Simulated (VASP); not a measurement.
# CuCl2 (P4/mmm) in VASP: further runs

One crystal, CuCl2, is run at these levels: PBEsol, PBE; tasks: single point, equation of state.

Everything below comes from runs of VASP 6.6.1. Logs are shortened: lines on timing, memory, paths and dates and some standing lists are left out, and cuts for length are marked.

## (1) The structure

Symmetry: P4/mmm, No. 123, tetragonal system. The conventional cell has a = 4.521 Å, b = 4.521 Å, c = 4.318 Å, α = 90.00°, β = 90.00°, γ = 90.00°. Around Cu (site symmetry 4/mmm) lie 4 Cl at 2.26 Å. Around Cl (site symmetry mmm) lie 2 Cu at 2.26 Å.

Measurements of this composition are mostly on another form, of space group No. 12.

## (2) Single point, PBEsol

The input, INCAR:

```
ALGO     = Normal         # electronic algorithm
EDIFF    = 1E-7           # SCF threshold, eV
ENCUT    = 520            # plane-wave cutoff, eV
GGA      = PS             # functional
ISIF     = 2              # what is computed and relaxed
ISMEAR   = -1             # smearing method
LASPH    = True           # aspherical terms in the spheres
LCHARG   = False          # write CHGCAR
LREAL    = False          # projectors in reciprocal space
LWAVE    = False          # write WAVECAR
NBANDS   = 20             # bands
NELM     = 60             # most SCF steps
PREC     = Accurate       # precision mode
SIGMA    = 0.05           # smearing width, eV
```

The input, KPOINTS:

```
k-points
0
Gamma
  6 6 6
```

The input, POSCAR:

```
CuCl2
1.0
    4.5206480000      0.0000000000      0.0000000000
    0.0000000000      4.5206480000      0.0000000000
    0.0000000000      0.0000000000      4.3177120000
Cu Cl
1 2
Direct
    0.0000000000      0.0000000000      0.0000000000
    0.0000000000      0.5000000000      0.0000000000
    0.5000000000      0.0000000000      0.0000000000
```

Potentials or basis: VASP PAW PBE potentials, release 64 (Cu, Cl).

Launch:

```bash
$ cat potpaw_PBE.64/Cu/POTCAR potpaw_PBE.64/Cl/POTCAR > POTCAR
$ mpirun -np 1 vasp_std > vasp.out
```

OUTCAR:

```text
EDIFF = 1E-7
   ENCUT = 520
   GGA = PS
   ISIF = 2
   ISMEAR = -1
   LASPH = True
   LREAL = False
   NELM = 60
   PREC = Accurate

 ion  position               nearest neighbor table
   1  0.000  0.000  0.000-   2 2.26   3 2.26   2 2.26   3 2.26
   2  0.000  0.500  0.000-   1 2.26   1 2.26
   3  0.500  0.000  0.000-   1 2.26   1 2.26

  LATTYP: Found a simple tetragonal cell.
 ALAT       =     4.5206480000
 C/A-ratio  =     0.9551090906

  Lattice vectors:

 A1 = (   4.5206480000,   0.0000000000,   0.0000000000)
 A2 = (   0.0000000000,   4.5206480000,   0.0000000000)
 A3 = (   0.0000000000,   0.0000000000,   4.3177120000)

Analysis of symmetry for initial positions (statically):
=====================================================================
 Subroutine PRICEL returns:
 Original cell was already a primitive cell.

 Routine SETGRP: Setting up the symmetry group for a
 simple tetragonal supercell.

 Subroutine GETGRP returns: Found 16 space group operations
 (whereof 16 operations were pure point group operations)
 out of a pool of 16 trial point group operations.

The static configuration has the point symmetry D_4h.

Analysis of symmetry for dynamics (positions and initial velocities):
=====================================================================
 Subroutine PRICEL returns:
 Original cell was already a primitive cell.

 Routine SETGRP: Setting up the symmetry group for a
 simple tetragonal supercell.

 Subroutine GETGRP returns: Found 16 space group operations
 (whereof 16 operations were pure point group operations)
 out of a pool of 16 trial point group operations.

The dynamic configuration has the point symmetry D_4h.

 Subroutine INISYM returns: Found 16 space group operations
 (whereof 16 operations are pure point group operations),
 and found     1 'primitive' translations

----------------------------------------------------------------------------------------

                                     Primitive cell

  volume of cell :      88.2379

  direct lattice vectors                    reciprocal lattice vectors
     4.520648000  0.000000000  0.000000000     0.221207225  0.000000000  0.000000000
     0.000000000  4.520648000  0.000000000     0.000000000  0.221207225  0.000000000
     0.000000000  0.000000000  4.317712000     0.000000000  0.000000000  0.231604146

  length of vectors
     4.520648000  4.520648000  4.317712000     0.221207225  0.221207225  0.231604146

  position of ions in fractional coordinates (direct lattice)
     0.000000000  0.000000000  0.000000000
     0.000000000  0.500000000  0.000000000
     0.500000000  0.000000000  0.000000000

  ion indices of the primitive-cell ions
   primitive index   ion index
                 1           1
                 2           2
                 3           3

----------------------------------------------------------------------------------------

 KPOINTS: k-points

Automatic generation of k-mesh.
 Grid dimensions read from file:
 generate k-points for:    6    6    6

 Generating k-lattice:

  Cartesian coordinates                     Fractional coordinates (reciprocal lattice)
     0.036867871  0.000000000  0.000000000     0.166666667  0.000000000  0.000000000
     0.000000000  0.036867871  0.000000000     0.000000000  0.166666667  0.000000000
     0.000000000  0.000000000  0.038600691     0.000000000  0.000000000  0.166666667

  Length of vectors
     0.036867871  0.036867871  0.038600691

  Shift w.r.t. Gamma in fractional coordinates (k-lattice)
     0.000000000  0.000000000  0.000000000

 Subroutine IBZKPT returns following result:
 ===========================================

 Found     40 irreducible k-points:

 Following reciprocal coordinates:
            Coordinates               Weight
  0.000000  0.000000  0.000000      1.000000
  0.166667  0.000000  0.000000      4.000000
  0.333333  0.000000  0.000000      4.000000
  0.500000  0.000000  0.000000      2.000000
  0.166667  0.166667  0.000000      4.000000
  0.333333  0.166667  0.000000      8.000000
[... 16 lines left out ...]
  0.333333  0.000000  0.333333      8.000000
  0.500000  0.000000  0.333333      4.000000
 [... further k-points ...]
   k-points           NKPTS =     40   k-points in BZ     NKDIM =     40   number of bands    NBANDS=     20
   number of dos      NEDOS =    301   number of ions     NIONS =      3
   total plane-waves  NPLWV =  41472
   dimension x,y,z NGX =    36 NGY =   36 NGZ =   32
   dimension x,y,z NGXF=    72 NGYF=   72 NGZF=   64
   ions per type =               1   2
   NGX,Y,Z   is equivalent  to a cutoff of  13.24, 13.24, 12.32 a.u.
   NGXF,Y,Z  is equivalent  to a cutoff of  26.48, 26.48, 24.64 a.u.
 SYSTEM =  unknown system
   PREC   = accura    normal or accurate (medium, high low for compatibility)
   ISTART =      0    job   : 0-new  1-cont  2-samecut
   ICHARG =      2    charge: 1-file 2-atom 10-const
   ISPIN  =      1    spin polarized calculation?
   LNONCOLLINEAR =      F non collinear calculations
   LSORBIT =      F    spin-orbit coupling
   LASPH  =      T    aspherical Exc in radial PAW
   ENCUT  =  520.0 eV  38.22 Ry    6.18 a.u.   8.41  8.41  8.03*2*pi/ulx,y,z
   NELM   =     60;   NELMIN=  2; NELMDL= -5     # of ELM steps
   EDIFF  = 0.1E-06   stopping-criterion for ELM
   LREAL  =      F    real-space projection
   EDIFFG = 0.1E-05   stopping-criterion for IOM
   NSW    =      0    number of steps for IOM
   IBRION =     -1    ionic relax: 0-MD 1-quasi-New 2-CG
   NFREE  =      0    steps in history (QN), initial steepest desc. (CG)
   ISIF   =      2    stress and relaxation
   ISYM   =      2    0-nonsym 1-usesym 2-fastsym
   POTIM  = 0.5000    time-step for ionic-motion
   TEBEG  =    0.0;   TEEND  =   0.0 temperature during run
   PSTRESS=    0.0 pullay stress
   NELECT =      25.0000    total number of electrons
   NUPDOWN=      -1.0000    fix difference up-down
   EMIN   =  10.00;   EMAX   =-10.00  energy-range for DOS
   EFERMI =   0.00;   METHOD = LEGACY
   ISMEAR =    -1;   SIGMA  =   0.05  broadening in eV -4-tet -1-fermi 0-gaus
   EFERMI_NEDOS =   21; number of points for ismear=-14 and -15
   IALGO  =     38    algorithm
   IMIX   =      4    mixing-type and parameters
     AMIX     =   0.40;   BMIX     =  1.00
     AMIX_MAG =   1.60;   BMIX_MAG =  1.00
  volume/ion in A,a.u.               =      29.41       198.49
  Fermi-wavevector in a.u.,A,eV,Ry     =   1.075234  2.031898 15.730090  1.156129
  Thomas-Fermi vector in A             =   2.211085
   LORBIT       =      0    0 simple, 1 ext, 2 COOP (PROOUT), +10 PAW based schemes
   GGA     = PS    functional components
   LHFCALC =     F    Hartree Fock is set to
   AEXX    =    0.0000 exact exchange contribution
   IVDW    =     0    specifies the selected vdW correction
   LEPSILON=     F    determine dielectric tensor
   LRPA    =     F    only Hartree local field effects (RPA)
 non-spin polarized calculation
  energy-cutoff  :      520.00
  volume of cell :       88.24
 maximum number of plane-waves:      2392
 NGX is ok and might be reduce to    36
   NGX = 17   NGY = 17   NGZ = 17

 number of electron      25.0000003 magnetization

 Free energy of the ion-electron system (eV)
  ---------------------------------------------------
  ext. energy  EPLUGINS =         0.00000000
  ---------------------------------------------------
  free energy    TOTEN  =        -9.06728024 eV

  energy without entropy =       -9.03862721  energy(sigma->0) =       -9.05295373

 E-fermi :  -0.9059     XC(G=0):  -7.4882

 val. band max:       -0.9429467408   @ k =   0.5000   0.1667   0.1667
 cond. band min:      -0.9050031451   @ k =   0.5000   0.1667   0.3333
 fundamental gap:      0.0379435957
 Fermi energy:        -0.9059226327

 k-point     1 :       0.0000    0.0000    0.0000
  band No.  band energies     occupation
      1     -15.5472      2.00000
      2     -14.4018      2.00000
      3      -4.7948      2.00000
      4      -4.7948      2.00000
      5      -3.0248      2.00000
      6      -2.9281      2.00000
[... 12 lines left out ...]
     19      10.7291      0.00000
     20      10.8505      0.00000

 k-point     2 :       0.1667    0.0000    0.0000
  band No.  band energies     occupation
      1     -15.4632      2.00000
      2     -14.4629      2.00000
      3      -5.1803      2.00000
      4      -4.7188      2.00000
      5      -3.1853      2.00000
      6      -3.0957      2.00000
[... 12 lines left out ...]
     19       9.7195      0.00000
     20      11.0054      0.00000

 k-point     3 :       0.3333    0.0000    0.0000
  band No.  band energies     occupation
      1     -15.2398      2.00000
      2     -14.6407      2.00000
      3      -5.7595      2.00000
      4      -4.5148      2.00000
      5      -3.5332      2.00000
      6      -3.3012      2.00000
[... 12 lines left out ...]
     19      10.2836      0.00000
     20      11.1128      0.00000

 k-point     4 :       0.5000    0.0000    0.0000
  band No.  band energies     occupation
      1     -15.0129      2.00000
      2     -14.8449      2.00000
      3      -5.9971      2.00000
      4      -4.3433      2.00000
      5      -3.7679      2.00000
      6      -3.3796      2.00000
[... 12 lines left out ...]
     19      10.7169      0.00000
     20      10.9009      0.00000

 k-point     5 :       0.1667    0.1667    0.0000
  band No.  band energies     occupation
      1     -15.3843      2.00000
      2     -14.5108      2.00000
      3      -5.3779      2.00000
      4      -4.9188      2.00000
      5      -3.5045      2.00000
      6      -3.1453      2.00000
[... 12 lines left out ...]
     19       9.9767      0.00000
     20      11.1263      0.00000

 k-point     6 :       0.3333    0.1667    0.0000
  band No.  band energies     occupation
      1     -15.1766      2.00000
      2     -14.6560      2.00000
      3      -5.9431      2.00000
      4      -4.9002      2.00000
      5      -3.9639      2.00000
      6      -3.2981      2.00000
[... 12 lines left out ...]
     19      10.1754      0.00000
     20      10.9265      0.00000

 k-point     7 :       0.5000    0.1667    0.0000
  band No.  band energies     occupation
      1     -14.9647      2.00000
      2     -14.8365      2.00000
      3      -6.1943      2.00000
      4      -4.8433      2.00000
      5      -4.1698      2.00000
      6      -3.3742      2.00000
[... 12 lines left out ...]
     19       9.9487      0.00000
     20      10.5542      0.00000
[... 277 lines left out ...]
 k-point    20 :       0.5000    0.5000    0.1667
  band No.  band energies     occupation
      1     -14.8033      2.00000
      2     -14.8033      2.00000
      3      -6.9734      2.00000
      4      -5.2749      2.00000
      5      -4.8191      2.00000
      6      -3.4179      2.00000
[... 12 lines left out ...]
     19       9.0310      0.00000
     20       9.0310      0.00000

 k-point    21 :       0.0000    0.0000    0.3333
  band No.  band energies     occupation
      1     -15.5169      2.00000
      2     -14.3836      2.00000
      3      -4.7518      2.00000
      4      -4.7518      2.00000
      5      -3.4668      2.00000
      6      -3.0225      2.00000
[... 12 lines left out ...]
     19       9.5837      0.00000
     20       9.9481      0.00000

 k-point    22 :       0.1667    0.0000    0.3333
  band No.  band energies     occupation
      1     -15.4335      2.00000
      2     -14.4438      2.00000
      3      -5.1431      2.00000
      4      -4.6773      2.00000
      5      -3.4912      2.00000
      6      -3.1791      2.00000
[... 12 lines left out ...]
     19       9.8598      0.00000
     20      10.8570      0.00000

 k-point    23 :       0.3333    0.0000    0.3333
  band No.  band energies     occupation
      1     -15.2121      2.00000
      2     -14.6191      2.00000
      3      -5.7266      2.00000
      4      -4.4767      2.00000
      5      -3.5481      2.00000
      6      -3.5199      2.00000
[... 12 lines left out ...]
     19      10.5909      0.00000
     20      10.8940      0.00000

 k-point    24 :       0.5000    0.0000    0.3333
  band No.  band energies     occupation
      1     -14.9879      2.00000
      2     -14.8204      2.00000
      3      -5.9654      2.00000
      4      -4.3072      2.00000
      5      -3.7511      2.00000
      6      -3.5791      2.00000
[... 12 lines left out ...]
     19      10.7467      0.00000
     20      10.8121      0.00000

 [... further k-points ...]

------------------------ aborting loop because EDIFF is reached ----------------------------------------

  FORCE on cell =-STRESS in cart. coord.  units (eV):
  Direction    XX          YY          ZZ          XY          YZ          ZX
  --------------------------------------------------------------------------------------
  -------------------------------------------------------------------------------------
  Total       -1.3111339     -1.3111339      0.0065039      0.0000000      0.0000000      0.0000000
  in kB      -23.8068844    -23.8068844      0.1180948      0.0000000      0.0000000      0.0000000
  external PRESSURE =     -15.8318913 kB  Pullay stress =       0.0000000 kB

 VOLUME and BASIS-vectors are now :
 -----------------------------------------------------------------------------
  energy-cutoff  :      520.00
  volume of cell :       88.24
      direct lattice vectors                 reciprocal lattice vectors
     4.520648000  0.000000000  0.000000000     0.221207225  0.000000000  0.000000000
     0.000000000  4.520648000  0.000000000     0.000000000  0.221207225  0.000000000
     0.000000000  0.000000000  4.317712000     0.000000000  0.000000000  0.231604146

 POSITION                                       TOTAL-FORCE (eV/Angst)
 -----------------------------------------------------------------------------------
      0.00000      0.00000      0.00000         0.000000      0.000000      0.000000
      0.00000      2.26032      0.00000         0.000000      0.000000      0.000000
      2.26032      0.00000      0.00000         0.000000      0.000000      0.000000
 -----------------------------------------------------------------------------------
    total drift:                               -0.000000     -0.000000     -0.000000

  FREE ENERGIE OF THE ION-ELECTRON SYSTEM (eV)
  ---------------------------------------------------
  free  energy   TOTEN  =        -9.0672802404 eV

  energy  without entropy=       -9.0386272126  energy(sigma->0) =       -9.05295373
```

It took 28 s on 1 thread of Intel Xeon 6975P-C (Granite Rapids), shared host; peak memory 0.22 GiB.

What came out:

* Free energy: -9.0673 eV
* Pressure: -1.6 GPa
* Band gap on the k mesh: none (metal or under the smearing width)

Stress tensor (GPa, compression positive):
```
-2.38  0.00  0.00
 0.00 -2.38  0.00
 0.00  0.00  0.01
```

Levels at points of the mesh, in eV from the Fermi level:
| k point | band 10 | band 11 | band 12 | band 13 | band 14 | band 15 | band 16 | band 17 |
| --- | --- | --- | --- | --- | --- | --- | --- | --- |
| (0.00, 0.00, 0.00) | -1.54 | -0.85 | -0.72 | -0.72 | 2.66 | 6.32 | 9.38 | 10.32 |
| (0.50, 0.00, 0.00) | -1.47 | -0.82 | -0.53 | -0.33 | 5.93 | 7.68 | 8.30 | 9.15 |
| (0.50, 0.50, 0.00) | -0.31 | -0.31 | 0.18 | 1.80 | 6.69 | 7.74 | 7.87 | 7.87 |
| (0.00, 0.00, 0.50) | -1.42 | -1.17 | -0.69 | -0.69 | 3.45 | 6.80 | 8.82 | 9.46 |
| (0.50, 0.00, 0.50) | -1.50 | -0.64 | -0.54 | -0.50 | 5.61 | 7.24 | 8.61 | 10.07 |
| (0.50, 0.50, 0.50) | -0.51 | -0.51 | 0.20 | 1.81 | 4.21 | 7.68 | 8.71 | 8.71 |

Caveat: the PAW data sets were made with another functional, which shifts forces and pressure a little; this functional lacks dispersion, which binds the layers, so the pressure and a relaxed spacing across them are unreliable; an odd number of electrons without spin polarisation forces a metal; a magnetic or distorted state may lie lower; the run has no spin polarisation; semilocal functionals often make such compounds metallic where correlation or magnetic order opens a gap, which also shifts bond lengths.

## (3) Equation of state, PBEsol, 27.65 Å³/atom (volume scaled by 0.94)

INCAR is that of step 2.

KPOINTS is that of step 2.

The input, POSCAR:

```
CuCl2
1.0
    4.4283639832      0.0000000000      0.0000000000
    0.0000000000      4.4283639832      0.0000000000
    0.0000000000      0.0000000000      4.2295706966
Cu Cl
1 2
Direct
    0.0000000000      0.0000000000      0.0000000000
    0.0000000000      0.5000000000      0.0000000000
    0.5000000000      0.0000000000      0.0000000000
```

Potentials or basis: VASP PAW PBE potentials, release 64 (Cu, Cl).

Launch:

```bash
$ cat potpaw_PBE.64/Cu/POTCAR potpaw_PBE.64/Cl/POTCAR > POTCAR
$ mpirun -np 1 vasp_std > vasp.out
```

It took 30 s on 1 thread of Intel Xeon 6975P-C (Granite Rapids), shared host; peak memory 0.22 GiB.

It converged, with:

```
Free energy            : -9.0823 eV
Pressure               : 0.7 GPa
Band gap on the k mesh : none (metal or under the smearing width)
```

Caveat: the PAW data sets were made with another functional, which shifts forces and pressure a little; this functional lacks dispersion, which binds the layers, so the pressure and a relaxed spacing across them are unreliable; an odd number of electrons without spin polarisation forces a metal; a magnetic or distorted state may lie lower; the run has no spin polarisation; semilocal functionals often make such compounds metallic where correlation or magnetic order opens a gap, which also shifts bond lengths.

## (4) Equation of state, PBEsol, 28.24 Å³/atom (volume scaled by 0.96)

INCAR is that of step 3.

KPOINTS is that of step 3.

The input, POSCAR:

```
CuCl2
1.0
    4.4595506726      0.0000000000      0.0000000000
    0.0000000000      4.4595506726      0.0000000000
    0.0000000000      0.0000000000      4.2593573872
Cu Cl
1 2
Direct
    0.0000000000      0.0000000000      0.0000000000
    0.0000000000      0.5000000000      0.0000000000
    0.5000000000      0.0000000000      0.0000000000
```

Launch:

```bash
$ cat potpaw_PBE.64/Cu/POTCAR potpaw_PBE.64/Cl/POTCAR > POTCAR
$ mpirun -np 1 vasp_std > vasp.out
```

It took 30 s on 1 thread of Intel Xeon 6975P-C (Granite Rapids), shared host; peak memory 0.22 GiB.

The run converged. Its results:

```
Free energy            : -9.0858 eV
Pressure               : -0.1 GPa
Band gap on the k mesh : none (metal or under the smearing width)
```

Caveat: the PAW data sets were made with another functional, which shifts forces and pressure a little; this functional lacks dispersion, which binds the layers, so the pressure and a relaxed spacing across them are unreliable; an odd number of electrons without spin polarisation forces a metal; a magnetic or distorted state may lie lower; the run has no spin polarisation; semilocal functionals often make such compounds metallic where correlation or magnetic order opens a gap, which also shifts bond lengths.

(Continued in part 2 of 3.)
